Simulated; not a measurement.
**BAs: ideal shear of a crystal plane**

The calculation used DFT r2SCAN, scalar-relativistic, plane waves, PAW. The runs took a 500 eV cutoff, a Γ-centred 9×9×4 mesh and Gaussian smearing (0.05 eV). No spin polarisation. Energies are free energies at this smearing, counted from the undisturbed cell; pressure is positive in compression.

Zero of the scan (relaxed at this level):

```
CELL_PARAMETERS angstrom
2.39192 -2.39192 0.00000
2.39192 0.00000 -2.39192
4.78383 4.78383 4.78383
ATOMIC_POSITIONS crystal
B 0.00000 0.00000 0.79170
B 0.33333 0.33333 0.45837
B 0.66667 0.66667 0.12503
As 0.66667 0.66667 0.87503
As 0.00000 0.00000 0.54170
As 0.33333 0.33333 0.20837
```

The cut lies on the cell's a–b face, a (1 -1 1) plane (indices in the standard cell, whose axes needn't be the Cartesian ones shown) of area 9.91 Å², between layers 2.07 Å apart. Vector c is tilted by f times 1·a + 0·b (length 3.383 Å) with the atoms' Cartesian places fixed: one unrelaxed fault a cell. The traction is dγ/du, the slope of γ against the slip u in Å. Some rows repeat others by symmetry and weren't run.

```csv
f,γ (mJ/m²),traction (GPa)
0.0000,0,0.0
0.1000,223,13.2
0.2000,886,25.6
0.3000,1878,31.6
0.4000,2869,23.9
0.5000,3322,0.1
0.6000,2869,-23.9
0.7000,1878,-31.6
0.8000,886,-25.6
0.9000,223,-13.2
```

Read off the first barrier and the stress needed to climb it, and compare with Frenkel's sinusoid.

The first sampled maximum lies at f = 0.500, a slip of 1.69 Å, with γ ≈ 3322 mJ/m², which stands in for the unstable fault energy γ_us, and the steepest sampled slope before it is 31.6 GPa. A sinusoid γ = γ_us sin²(πu/λ) with its maximum there has λ = 3.38 Å and a largest slope πγ_us/λ = 30.8 GPa (1 mJ/m² per Å = 0.01 GPa). The stand-in is too high: the stress and forces give a traction of 9.8 GPa across the line at this point, so it is no saddle, and slip that bends off the line crosses lower.

Is there a metastable fault on this line?

Apart from points where γ returns to about zero, no local minimum shows among the samples, so at this sampling the line offers no fault for a dislocation to split on; a fault can still lie off the line.

The cut is rigid; relaxing the faces lowers these energies and usually the stresses.

The gap closes along the scan, which can put kinks into the curve.